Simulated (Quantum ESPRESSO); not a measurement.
# ZrS2 (P-3m1) in Quantum ESPRESSO: equation of state

Aim: energy against volume of ZrS2 in PBE, for its equilibrium volume and stiffness.

Everything below comes from runs of Quantum ESPRESSO 7.5. Logs are shortened: lines on timing, memory, paths and dates and some standing lists are left out, and cuts for length are marked.

## (1) The crystal as given

It takes space group P-3m1 (No. 164, trigonal). Conventional cell: a = 3.691 Å, b = 3.691 Å, c = 6.041 Å, α = 90.00°, β = 90.00°, γ = 120.00°. Around Zr (site symmetry -3m) lie 6 S at 2.57 Å. S (site symmetry 3m) has 3 Zr at 2.57 Å as nearest neighbours.

The cell is a database's computed one.

## (2) Single point, PBE, 22.34 Å³/atom

pw.in reads:

```
&CONTROL
  calculation = 'scf'
  prefix = 'pwscf'
  outdir = './tmp'
  pseudo_dir = './pseudo'
  tprnfor = .true.
  tstress = .true.
  disk_io = 'nowf'
/
&SYSTEM
  ibrav = 0
  nat = 3
  ntyp = 2
  ecutwfc = 55
  ecutrho = 440
  nbnd = 19
  occupations = 'smearing'
  smearing = 'fd'
  degauss = 0.00367493
/
&ELECTRONS
  conv_thr = 6d-10
  electron_maxstep = 120
  mixing_beta = 0.5
/
ATOMIC_SPECIES
Zr    91.2240 Zr_pbe_v1.uspp.F.UPF
S     32.0600 s_pbe_v1.4.uspp.F.UPF
CELL_PARAMETERS angstrom
   3.6160270677    0.0000000000    0.0000000000
  -1.8080135339    3.1315713014    0.0000000000
   0.0000000000    0.0000000000    5.9177551207
ATOMIC_POSITIONS crystal
Zr     0.0000000000    0.0000000000    0.0000000000
S      0.3333333333    0.6666666667    0.2379099700
S      0.6666666667    0.3333333333    0.7620900300
K_POINTS automatic
8 8 5 0 0 0
```

Potentials or basis: SSSP 1.3 efficiency PBE.

The run is started by

```console
> OMP_NUM_THREADS=1 pw.x -in pw.in > pw.out
```

pw.out:

```text
This program is part of the open-source Quantum ESPRESSO suite
     for quantum simulation of materials; please cite
[... 9 lines left out ...]
     --------------------
     sticks:   dense  smooth     PW     G-vecs:    dense   smooth      PW
     Sum        1417     703    211                70431    24827    3995

     Using Slab Decomposition

     bravais-lattice index     =            0
     lattice parameter (alat)  =       6.8333  a.u.
     unit-cell volume          =     452.2177 (a.u.)^3
     number of atoms/cell      =            3
     number of atomic types    =            2
     number of electrons       =        24.00
     number of Kohn-Sham states=           19
     kinetic-energy cutoff     =      55.0000  Ry
     charge density cutoff     =     440.0000  Ry
     scf convergence threshold =      6.0E-10
     mixing beta               =       0.5000
     number of iterations used =            8  plain     mixing
     Exchange-correlation=  SLA  PW   PBX  PBC
                           (   1   4   3   4   0   0   0)

     celldm(1)=   6.833301  celldm(2)=   0.000000  celldm(3)=   0.000000
     celldm(4)=   0.000000  celldm(5)=   0.000000  celldm(6)=   0.000000

     crystal axes: (cart. coord. in units of alat)
               a(1) = (   1.000000   0.000000   0.000000 )
               a(2) = (  -0.500000   0.866025   0.000000 )
               a(3) = (   0.000000   0.000000   1.636535 )

     reciprocal axes: (cart. coord. in units 2 pi/alat)
               b(1) = (  1.000000  0.577350 -0.000000 )
               b(2) = (  0.000000  1.154701  0.000000 )
               b(3) = (  0.000000 -0.000000  0.611047 )

     PseudoPot. # 1 for Zr read from file:
     Zr_pbe_v1.uspp.F.UPF
     Pseudo is Ultrasoft + core correction, Zval = 12.0
     Generated by new atomic code, or converted to UPF format
     Using radial grid of  887 points,  6 beta functions with:
                l(1) =   0
                l(2) =   0
                l(3) =   1
                l(4) =   1
                l(5) =   2
                l(6) =   2
     Q(r) pseudized with  6 coefficients,  rinner =    1.200   1.200   1.200
                                                       1.200   1.200

     PseudoPot. # 2 for S  read from file:
     s_pbe_v1.4.uspp.F.UPF
     Pseudo is Ultrasoft + core correction, Zval =  6.0
     Generated by new atomic code, or converted to UPF format
     Using radial grid of  907 points,  6 beta functions with:
                l(1) =   0
                l(2) =   0
                l(3) =   1
                l(4) =   1
                l(5) =   2
                l(6) =   2
     Q(r) pseudized with  8 coefficients,  rinner =    1.300   1.300   1.300
                                                       1.300   1.300

     atomic species   valence    mass     pseudopotential
     Zr               12.00    91.22400     Zr( 1.00)
     S                 6.00    32.06000     S ( 1.00)

     12 Sym. Ops., with inversion, found

   Cartesian axes

     site n.     atom                  positions (alat units)
         1        Zr     tau(   1) = (   0.0000000   0.0000000   0.0000000  )
         2        S      tau(   2) = (  -0.0000000   0.5773503   0.3893480  )
         3        S      tau(   3) = (   0.5000000   0.2886751   1.2471871  )

     number of k points=    40  Fermi-Dirac smearing, width (Ry)=  0.0037
                       cart. coord. in units 2pi/alat
        k(    1) = (   0.0000000   0.0000000   0.0000000), wk =   0.0062500
        k(    2) = (   0.0000000   0.0000000   0.1222094), wk =   0.0125000
        k(    3) = (   0.0000000   0.0000000   0.2444188), wk =   0.0125000
        k(    4) = (   0.0000000   0.1443376   0.0000000), wk =   0.0375000
        k(    5) = (   0.0000000   0.1443376   0.1222094), wk =   0.0375000
        k(    6) = (   0.0000000   0.1443376   0.2444188), wk =   0.0375000
[... 32 lines left out ...]
        k(   39) = (  -0.1250000   0.5051815  -0.1222094), wk =   0.0750000
        k(   40) = (  -0.1250000   0.5051815  -0.2444188), wk =   0.0750000

     Dense  grid:    70431 G-vectors     FFT dimensions: (  45,  45,  75)

     Smooth grid:    24827 G-vectors     FFT dimensions: (  36,  36,  54)

     Initial potential from superposition of free atoms

     starting charge      23.9978, renormalised to      24.0000

     negative rho (up, down):  6.030E-02 0.000E+00
     Starting wfcs are   21 randomized atomic wfcs

     Self-consistent Calculation

     iteration #  1     ecut=    55.00 Ry     beta= 0.50
     Davidson diagonalization with overlap
     ethr =  1.00E-02,  avg # of iterations =  4.4

     Threshold (ethr) on eigenvalues was too large:
     Diagonalizing with lowered threshold

     Davidson diagonalization with overlap
     ethr =  7.49E-04,  avg # of iterations =  1.1

     negative rho (up, down):  6.167E-02 0.000E+00

     total energy              =    -147.64416438 Ry
     estimated scf accuracy    <       0.18576447 Ry

     iteration #  2     ecut=    55.00 Ry     beta= 0.50
     Davidson diagonalization with overlap
     ethr =  7.74E-04,  avg # of iterations =  2.0

     negative rho (up, down):  6.232E-02 0.000E+00

     total energy              =    -147.67426007 Ry
     estimated scf accuracy    <       0.03608031 Ry

     iteration #  3     ecut=    55.00 Ry     beta= 0.50
     Davidson diagonalization with overlap
     ethr =  1.50E-04,  avg # of iterations =  3.5
[... 51 lines left out ...]
     iteration #  9     ecut=    55.00 Ry     beta= 0.50
     Davidson diagonalization with overlap
     ethr =  5.64E-10,  avg # of iterations =  2.0

     negative rho (up, down):  6.327E-02 0.000E+00

     total energy              =    -147.68650856 Ry
     estimated scf accuracy    <          2.5E-09 Ry

     iteration # 10     ecut=    55.00 Ry     beta= 0.50
     Davidson diagonalization with overlap
     ethr =  1.03E-11,  avg # of iterations =  4.2

     negative rho (up, down):  6.327E-02 0.000E+00

     End of self-consistent calculation

          k = 0.0000 0.0000 0.0000 (  3039 PWs)   bands (ev):

   -41.5252 -19.6406 -19.4593 -19.4593  -5.5934  -4.0020   2.7535   4.2850
     4.2850   7.1894   7.1894   7.1899   8.8645   8.8645   9.7833  12.5276
    12.5276  13.2196  13.4296

          k = 0.0000 0.0000 0.1222 (  3086 PWs)   bands (ev):

   -41.5252 -19.6408 -19.4593 -19.4593  -5.5302  -4.1101   3.0197   4.2949
     4.2949   6.6340   7.1511   7.1511   8.8539   8.8539   9.9889  12.6410
    12.6410  13.2934  13.9326

          k = 0.0000 0.0000 0.2444 (  3080 PWs)   bands (ev):

   -41.5252 -19.6411 -19.4593 -19.4593  -5.4055  -4.3042   3.6072   4.3113
     4.3113   5.7095   7.0904   7.0904   8.8364   8.8364  10.1782  12.8362
    12.8362  13.5464  14.9341
[... 43 lines left out ...]
          k = 0.0000 0.4330 0.1222 (  3117 PWs)   bands (ev):

   -41.5047 -19.7345 -19.5777 -19.5182  -4.6583  -4.0757   3.0262   3.8525
     4.6028   4.8497   6.1582   6.4346   8.4516  10.5317  10.9872  12.7952
    12.8432  14.2494  14.8787

          k = 0.0000 0.4330 0.2444 (  3121 PWs)   bands (ev):

   -41.5047 -19.7345 -19.5779 -19.5182  -4.6485  -4.0842   2.9492   3.7660
     4.5630   5.0775   6.2214   6.5536   8.3620  10.5650  10.9206  12.6923
    12.8593  13.8527  14.7526

          k = 0.0000-0.5774 0.0000 (  3118 PWs)   bands (ev):

   -41.5011 -19.7798 -19.5668 -19.5282  -4.5573  -4.0058   2.7161   4.5847
     4.6424   4.7180   5.4844   6.0554   8.4620  10.7138  11.0184  13.3228
    13.5471  14.0612  15.5642

          k = 0.0000-0.5774 0.1222 (  3126 PWs)   bands (ev):

   -41.5011 -19.7798 -19.5669 -19.5282  -4.5846  -3.9697   2.6808   4.2568
     4.5969   4.8724   5.8337   6.1330   8.4089  10.7103  11.0187  13.1474
    13.3909  14.0623  15.1401

          k = 0.0000-0.5774 0.2444 (  3124 PWs)   bands (ev):

   -41.5011 -19.7797 -19.5671 -19.5282  -4.6233  -3.9168   2.6136   4.0530
     4.5308   4.8956   6.2525   6.3548   8.2756  10.7038  11.0179  12.8988
    13.1441  14.1890  14.6681

          k = 0.1250 0.2165 0.0000 (  3128 PWs)   bands (ev):

   -41.5157 -19.6121 -19.5836 -19.4921  -5.1054  -4.1393   3.3913   3.9920
     4.4665   5.3039   6.0346   7.0987   9.2449   9.5512  10.4141  12.1035
    12.4116  15.2426  15.5258

          k = 0.1250 0.2165 0.1222 (  3102 PWs)   bands (ev):

   -41.5157 -19.6123 -19.5835 -19.4921  -5.0501  -4.2127   3.4340   4.0711
     4.4470   5.3229   6.0271   6.9317   9.2815   9.4809  10.5649  12.1434
    12.2579  15.4263  15.6529

          k = 0.1250 0.2165 0.2444 (  3100 PWs)   bands (ev):
[... 101 lines left out ...]
          k = 0.0000 0.4330-0.1222 (  3117 PWs)   bands (ev):

   -41.5047 -19.7345 -19.5777 -19.5182  -4.5421  -4.2207   3.1577   4.1889
     4.6598   4.7764   5.7690   6.0453   8.5462  10.5631  10.8092  13.0614
    13.5384  14.1393  15.7545

          k = 0.0000 0.4330-0.2444 (  3121 PWs)   bands (ev):

   -41.5047 -19.7345 -19.5779 -19.5182  -4.5826  -4.1680   3.0286   3.9034
     4.5946   5.0973   6.1207   6.1543   8.4433  10.5844  10.8128  12.8166
    13.3029  13.8308  15.2687

          k =-0.1250 0.3608-0.1222 (  3120 PWs)   bands (ev):

   -41.5072 -19.6846 -19.5866 -19.5282  -4.5752  -4.3114   3.6165   3.9520
     4.3939   4.9736   5.5119   6.3209   9.1694   9.9280  10.8960  12.2439
    13.2034  15.1773  16.7024

          k =-0.1250 0.3608-0.2444 (  3128 PWs)   bands (ev):

   -41.5072 -19.6845 -19.5868 -19.5281  -4.5111  -4.3748   3.4116   3.7920
     4.6631   5.1429   5.5742   6.3759   9.0912   9.9253  10.9128  12.2725
    12.7464  15.1600  16.1556

          k =-0.1250 0.5052-0.1222 (  3114 PWs)   bands (ev):

   -41.5012 -19.7539 -19.5679 -19.5545  -4.4732  -4.0977   2.9834   4.0545
     4.7790   4.9309   5.4665   5.7977   8.9575  10.4742  10.8886  12.6190
    13.7338  14.4917  15.7683

          k =-0.1250 0.5052-0.2444 (  3123 PWs)   bands (ev):

   -41.5012 -19.7539 -19.5680 -19.5545  -4.5193  -4.0413   2.9114   3.8738
     4.6834   5.0399   5.6253   6.1373   8.8038  10.4780  10.8755  12.5164
    13.8625  14.0777  15.2619

     the Fermi energy is     7.7662 ev

!    total energy              =    -147.68650856 Ry
     estimated scf accuracy    <          5.7E-10 Ry
     smearing contrib. (-TS)   =      -0.00000016 Ry
     internal energy E=F+TS    =    -147.68650840 Ry

     The total energy is F=E-TS. E is the sum of the following terms:
     one-electron contribution =     -52.45308990 Ry
     hartree contribution      =      34.71568387 Ry
     xc contribution           =     -34.78942126 Ry
     ewald contribution        =     -95.15968111 Ry

     convergence has been achieved in  10 iterations

     negative rho (up, down):  6.327E-02 0.000E+00

     Forces acting on atoms (cartesian axes, Ry/au):

     atom    1 type  1   force =     0.00000000    0.00000000    0.00000000
     atom    2 type  2   force =     0.00000000   -0.00000000    0.03113639
     atom    3 type  2   force =     0.00000000   -0.00000000   -0.03113639

     Total force =     0.044034     Total SCF correction =     0.000036

     Computing stress (Cartesian axis) and pressure

     negative rho (up, down):  6.327E-02 0.000E+00
          total   stress  (Ry/bohr**3)                   (kbar)     P=       66.65
   0.00045436   0.00000000   0.00000000           66.84        0.00        0.00
   0.00000000   0.00045436   0.00000000            0.00       66.84        0.00
   0.00000000   0.00000000   0.00045055            0.00        0.00       66.28

=------------------------------------------------------------------------------=
   JOB DONE.
=------------------------------------------------------------------------------=
```

Wall time 79 s (1 thread of Intel Xeon Platinum 8259CL at 2.50GHz (Skylake/Cascade Lake), shared host); peak memory 0.31 GiB.

Results:

```yaml
Free_energy: -2009.3773 eV
Pressure: 6.7 GPa
Largest_force: 0.801 eV/Å
Band_gap_on_the_k_mesh: 1.02 eV, indirect (least direct gap 1.67 eV)
```

Caveat: an odd mesh through Γ misses points on the zone boundary, where band edges often lie; this functional lacks dispersion, which binds the layers, so the pressure and a relaxed spacing across them are unreliable.

(Continued in part 2 of 2.)
